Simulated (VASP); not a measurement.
# InP, relaxation of the cell: which settings are enough?

InP, P1 (no. 1), 2 atoms in the cell. PBE, relaxation of the cell; PAW potentials In_d, P (PBE set). VASP 6.6.1.

Wanted: cell lengths a, b, c within 0.2 %; volume within 0.4 %.

Cell lengths a, b, c: deviations are given in % of the longest one.

The series start from Relaxations run in a row: 2; Cutoff ENCUT (eV): 350; Force threshold EDIFFG (eV/Å): -0.01; Relaxation method: conjugate gradient, POTIM 0.5; Precision mode: Accurate. Each series keeps the choices made before it, and each single choice may use up half of a tolerance. Times cover all steps of a run.

## Relaxations run in a row

| Relaxations run in a row | Cell lengths a, b, c, largest deviation against the largest value | Volume (Å³/atom) | Time (s) |
|---|---|---|---|
| 1 | 0 % | 26.35 | 52 |
| 2 | 0 % | 26.35 | 65 |
| 3 (reference) | 0 % | 26.35 | 73 |

Chosen: 1, the loosest value from which every tighter one stays within half of the tolerance.

## Cutoff ENCUT (eV)

| Cutoff ENCUT (eV) | Cell lengths a, b, c, largest deviation against the largest value | Volume (Å³/atom) | Time (s) |
|---|---|---|---|
| 250 | 0.1 % | 26.35 | 27 |
| 300 | 0.15 % | 26.29 | 30 |
| 350 | 0.069 % | 26.35 | 52 |
| 400 | 0.029 % | 26.43 | 66 |
| 450 | 0.017 % | 26.43 | 85 |
| 500 (reference) | 0 % | 26.42 | 84 |

Chosen: 400.

## Force threshold EDIFFG (eV/Å)

| Force threshold EDIFFG (eV/Å) | Cell lengths a, b, c, largest deviation against the largest value | Volume (Å³/atom) | Time (s) |
|---|---|---|---|
| -0.05 | 0.33 % | 26.43 | 56 |
| -0.02 | 0.11 % | 26.43 | 76 |
| -0.01 | 0.0062 % | 26.43 | 66 |
| -0.005 | 0.0062 % | 26.43 | 96 |
| -0.002 (reference) | 0 % | 26.44 | 105 |

Chosen: -0.01.

The chosen run and the next tighter one took the same steps, so the threshold itself isn't tested here.

## Relaxation method

| Relaxation method | Cell lengths a, b, c, largest deviation against the largest value | Volume (Å³/atom) |
|---|---|---|
| conjugate gradient, POTIM 0.5 | 0 % | 26.43 |
| conjugate gradient, POTIM 0.2 | 0.037 % | 26.44 |
| conjugate gradient, POTIM 1.0 | 0.014 % | 26.43 |
| quasi-Newton, POTIM 0.5 | 0.062 % | 26.44 |
| quasi-Newton, POTIM 0.5, at least 5 electronic steps | 0.062 % | 26.44 |
| velocity quench, POTIM 0.1 | 0.026 % | 26.43 |

Chosen: quasi-Newton, POTIM 0.5, at least 5 electronic steps; it ran faster than the first row here, though the host's load varied.

## Precision mode

| Precision mode | Cell lengths a, b, c, largest deviation against the largest value | Volume (Å³/atom) | Time (s) |
|---|---|---|---|
| Accurate | 0 % | 26.44 | 45 |
| Normal | 0.0038 % | 26.43 | 31 |
| High | 0.0074 % | 26.44 | 54 |

Chosen: Normal.

## All choices together

| Input | Cell lengths a, b, c, largest deviation against the largest value | Volume (Å³/atom) |
|---|---|---|
| the program's own cutoff and thresholds (naive) | 0.058 % | 26.44 |
| chosen settings | 0.065 % | 26.43 |
| reference settings throughout | 0 % | 26.43 |

The tolerance is met.

Values of the reference run: Cell lengths a, b, c: 4.213, 4.212, 4.212 Å.

## The input

INCAR.step1:
```
SYSTEM = InP
ALGO     = Normal         ! electronic algorithm
EDIFF    = 1E-7           ! SCF threshold, eV
EDIFFG   = -0.01          ! ionic threshold
ENCUT    = 400            ! plane-wave cutoff, eV
IBRION   = 1              ! ionic algorithm
ISIF     = 3              ! what is computed and relaxed
ISMEAR   = 0              ! smearing method
ISYM     = 0            
KPAR     = 4            
LASPH    = .True.         ! aspherical terms in the spheres
LCHARG   = .False.        ! write CHGCAR
LREAL    = .False.        ! projectors in reciprocal space
LWAVE    = .False.        ! write WAVECAR
NELM     = 100            ! most SCF steps
NELMIN   = 5            
NSW      = 80             ! ionic steps
POTIM    = 0.5            ! step
PREC     = Normal         ! precision mode
SIGMA    = 0.05           ! smearing width, eV
```

INCAR.step2, as INCAR.step1 but for:
```
- EDIFFG = -0.01
- IBRION = 1
- ISIF = 3
- NELMIN = 5
- NSW = 80
- POTIM = 0.5
+ ISIF = 2
+ NSW = 0
```

KPOINTS:
```
k-points
0
Gamma
  6 6 6
```

POSCAR.step1:
```
InP
1.0
   -0.0123350000      3.0388580000      3.0194680000
    2.9966640000      0.0097880000      2.9973450000
    2.9917340000      3.0118050000      0.0147180000
In P
1 1
Direct
   -0.0054620000      0.0047770000      0.0049680000
    0.7554620000      0.7452230000      0.7450320000
```

POSCAR.step2:
```
InP
1.0
   -0.0001054497      2.9784107684      2.9761672085
    2.9777725361     -0.0020484485      2.9783550497
    2.9777422718      2.9803088831     -0.0021486083
In P
1 1
Direct
    0.9998282905      0.0001911751      0.0001560646
    0.7501717095      0.7498088249      0.7498439354
```

Commands (each step's output is kept before the next begins):
```
cat potpaw_PBE.64/In_d/POTCAR potpaw_PBE.64/P/POTCAR > POTCAR
cp INCAR.step1 INCAR
cp POSCAR.step1 POSCAR
mpirun -np 4 vasp_std > vasp.out
# POSCAR: the CONTCAR of the step before
cp INCAR.step2 INCAR
cp POSCAR.step2 POSCAR
mpirun -np 4 vasp_std > vasp.out
```

The naive input happens to agree within the tolerance here, in 19 s.

Limits: the start was distorted on purpose (volume up by 6 %, random strain, atoms moved at random), so the space group given is the start's and not the crystal's.

The chosen input took VASP 6.6.1 31 s on 4 cores (Intel Xeon Platinum 8488C (Sapphire Rapids)), a shared host.

## An input that fails: cell kept fixed (ISIF = 2) though it was to relax

It runs to its end, but against the unchanged starting input it is off by 1.7 % in the cell lengths a, b, c, 3.2 % in the volume.

Changes against the starting input:
```
(steps 1 and 2)
- ISIF = 3
+ ISIF = 2
(POSCAR.step3)
-    0.0002097944      2.9780337823      2.9780192555
-    2.9757351334      0.0021377330      2.9763369108
-    2.9756040461      2.9759687105      0.0021413198
+   -0.0123350000      3.0388580000      3.0194680000
+    2.9966640000      0.0097880000      2.9973450000
+    2.9917340000      3.0118050000      0.0147180000
-    0.0002125493      0.9998048889      0.9998397558
-    0.7497874507      0.7501951111      0.7501602442
+    0.0012299332      0.9994898298      0.9989634240
+    0.7487700668      0.7505101702      0.7510365760
```
